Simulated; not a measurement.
# CaIn: computed DOS

```cif
data_structure
_symmetry_space_group_name_H-M 'Pm-3m'
_symmetry_Int_Tables_number 221
_cell_length_a 3.8434
_cell_length_b 3.8434
_cell_length_c 3.8434
_cell_angle_alpha 90.000
_cell_angle_beta 90.000
_cell_angle_gamma 90.000
_cell_volume 56.77
loop_
_atom_site_label
_atom_site_type_symbol
_atom_site_symmetry_multiplicity
_atom_site_Wyckoff_symbol
_atom_site_fract_x
_atom_site_fract_y
_atom_site_fract_z
_atom_site_occupancy
Ca1 Ca 1 a 0.00000 0.00000 0.00000 1
In1 In 1 b 0.50000 0.50000 0.50000 1
```

The runs use the primitive cell with vectors (3.843, 0.000, 0.000), (0.000, 3.843, 0.000), (0.000, 0.000, 3.843) Å, to which the k mesh refers.

Structure from Materials Project entry mp-20263 (possibly hypothetical), not relaxed further.

No spin–orbit coupling, which matters for the heavy atoms here.

Computed with an electronic-structure code, DFT, LDA, all-electron LAPW, scalar-relativistic.

Numerical set-up: a Γ-centred 9×9×9 k mesh, Fermi–Dirac smearing of 0.05 eV, basis error target 1 meV/atom, no spin polarisation.

States per eV and cell, averaged over 0.6 eV, from -7.6 to 1.8 eV, with energies (bin centres) from the Fermi level; empty bins are left out. 

| E (eV) | total |
| --- | --- |
| -7.4 | 0.07 |
| -6.8 | 0.31 |
| -6.2 | 0.53 |
| -5.6 | 0.96 |
| -5.0 | 0.92 |
| -4.4 | 0.39 |
| -3.8 | 0.13 |
| -3.2 | 0.11 |
| -2.6 | 0.40 |
| -2.0 | 0.83 |
| -1.4 | 1.66 |
| -0.8 | 1.28 |
| -0.2 | 1.05 |
| 0.4 | 0.92 |
| 1.0 | 1.31 |
| 1.6 | 2.62 |

The run behind this (2 atoms in its input) took 11 s on one thread (processor not recorded). The program was a development build.
